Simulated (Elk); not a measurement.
**Momentum density of Sb (Im-3m)**

```
Sb
1.0
    -1.72500    1.72500    1.72500
     1.72500   -1.72500    1.72500
     1.72500    1.72500   -1.72500
Sb
1
Direct
  0.00000 0.00000 0.00000
```

Conventional cell: a = 3.450 Å, b = 3.450 Å, c = 3.450 Å, α = 90.00°, β = 90.00°, γ = 90.00°. Sb (atom 1) is surrounded by 8 Sb at 2.99 Å.

Level of theory, where no other is named: LDA, all-electron APW+lo in Elk 11.2.3 with local patches, scalar-relativistic. k mesh 12×12×12, Fermi-Dirac smearing of 0.027 eV, RKmax 7.5. Cell and positions are as listed in the database, not relaxed. This phase needn't be the one found at ambient conditions.

The momentum density of the 15 electrons in bands (cores left out) is summed up to 8 bohr⁻¹ and integrated over planes: J(p) = ∬ ρ(p) d²p⊥, in electrons a cell per bohr⁻¹, impulse approximation, no correlation correction.

Question: What are the directional profiles (Cartesian directions)?

Answer: 

```json
{"p (bohr⁻¹)": "0.00", "J[100]": "5.040", "J[110]": "5.025", "J[111]": "5.069"}
{"p (bohr⁻¹)": "0.25", "J[100]": "4.885", "J[110]": "4.839", "J[111]": "4.817"}
{"p (bohr⁻¹)": "0.50", "J[100]": "4.215", "J[110]": "4.292", "J[111]": "4.290"}
{"p (bohr⁻¹)": "0.75", "J[100]": "3.329", "J[110]": "3.334", "J[111]": "3.393"}
{"p (bohr⁻¹)": "1.00", "J[100]": "2.128", "J[110]": "2.122", "J[111]": "2.097"}
{"p (bohr⁻¹)": "1.25", "J[100]": "1.821", "J[110]": "1.817", "J[111]": "1.804"}
{"p (bohr⁻¹)": "1.50", "J[100]": "1.678", "J[110]": "1.676", "J[111]": "1.693"}
{"p (bohr⁻¹)": "1.75", "J[100]": "1.506", "J[110]": "1.496", "J[111]": "1.520"}
{"p (bohr⁻¹)": "2.00", "J[100]": "1.291", "J[110]": "1.310", "J[111]": "1.292"}
{"p (bohr⁻¹)": "2.25", "J[100]": "1.104", "J[110]": "1.102", "J[111]": "1.073"}
{"p (bohr⁻¹)": "2.50", "J[100]": "0.916", "J[110]": "0.899", "J[111]": "0.904"}
{"p (bohr⁻¹)": "2.75", "J[100]": "0.731", "J[110]": "0.730", "J[111]": "0.743"}
{"p (bohr⁻¹)": "3.00", "J[100]": "0.561", "J[110]": "0.569", "J[111]": "0.586"}
{"p (bohr⁻¹)": "3.25", "J[100]": "0.441", "J[110]": "0.440", "J[111]": "0.429"}
{"p (bohr⁻¹)": "3.50", "J[100]": "0.337", "J[110]": "0.336", "J[111]": "0.327"}
{"p (bohr⁻¹)": "3.75", "J[100]": "0.248", "J[110]": "0.247", "J[111]": "0.249"}
{"p (bohr⁻¹)": "4.00", "J[100]": "0.179", "J[110]": "0.181", "J[111]": "0.185"}
```

Question: How many electrons have |p| along the first direction under 4 bohr⁻¹?

Answer: Twice the area under J[100] is 13.90 (the cutoff trims the planes, and the coarse grid in p adds an error of a per cent or so) of 15; the rest lies at higher momentum, in the tails that orthogonality to the cores and any tightly bound shells give, or beyond the cutoff.

Known limits: this read-out of Elk was held against a second program or published values on a few crystals only; momentum cutoff trims the tails of tight shells; anisotropy of a metal carries mesh noise.

Cost: the Elk run behind this needed 45 s on one thread of Intel Xeon Platinum 8488C (Sapphire Rapids). Command: `OMP_NUM_THREADS=1 elk`. The host was shared with other jobs.
